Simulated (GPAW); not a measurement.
Crystal: Sb.

```
Sb
1.0
     2.15420    1.24373    3.75800
    -2.15420    1.24373    3.75800
     0.00000   -2.48746    3.75800
Sb
2
Direct
  0.76651 0.76651 0.76651
  0.23349 0.23349 0.23349
```

```yaml
Program: GPAW 26.7.0
Task: relaxation of cell and atoms
Functional: PBEsol
Dispersion: D3(BJ)
Potentials_or_basis: PAW data sets generated in the run's folder for this functional
Cutoff: 600 eV
Basis: pw
k_mesh: 6 × 6 × 6
Occupations: fermi-dirac, width 0.05 eV
Spin: no spin polarisation
```

At the start: pressure -2.6 GPa; volume 30.21 Å³/atom.

Question: Where does the relaxation end?

Answer: Over 10 steps the energy falls by 16.9 meV/atom and the volume is 28.35 Å³/atom (-6.1 %); space group R-3m (No. 166, to 0.05 Å).

Step by step:
```
step  energy change (eV)  largest force (eV/Å)  pressure (GPa)  volume (Å³)
   1              0.0000                0.0052           -2.62        60.41
   2             -0.0091                0.0515           -2.06        59.78
   3             -0.0247                0.2404            0.12        57.46
   4             -0.0264                0.2146            0.13        57.35
   5             -0.0329                0.0061            0.12        56.63
   6             -0.0330                0.0178            0.01        56.71
   7             -0.0333                0.0304           -0.11        56.77
   8             -0.0336                0.0334           -0.17        56.80
   9             -0.0338                0.0198           -0.11        56.75
  10             -0.0339                0.0041           -0.03        56.70
```

Final structure:
```cif
data_structure
_symmetry_space_group_name_H-M 'P 1'
_symmetry_Int_Tables_number 1
_cell_length_a 4.3719
_cell_length_b 4.3719
_cell_length_c 4.3719
_cell_angle_alpha 58.238
_cell_angle_beta 58.238
_cell_angle_gamma 58.238
_cell_volume 56.70
loop_
_atom_site_label
_atom_site_type_symbol
_atom_site_fract_x
_atom_site_fract_y
_atom_site_fract_z
_atom_site_occupancy
Sb1 Sb 0.76343 0.76343 0.76343 1
Sb2 Sb 0.23657 0.23657 0.23657 1
```

Caveat: the real-space grid changes only in steps as the cell moves; pairwise dispersion overbinds metals, which lowers pressure and volume.

Time and hardware: the PBEsol+D3(BJ) cell relaxation behind this (2 atoms in its input) took 3.9 min of wall time on one thread of Arm Neoverse V1. The host was shared with other jobs, which can slow a run.
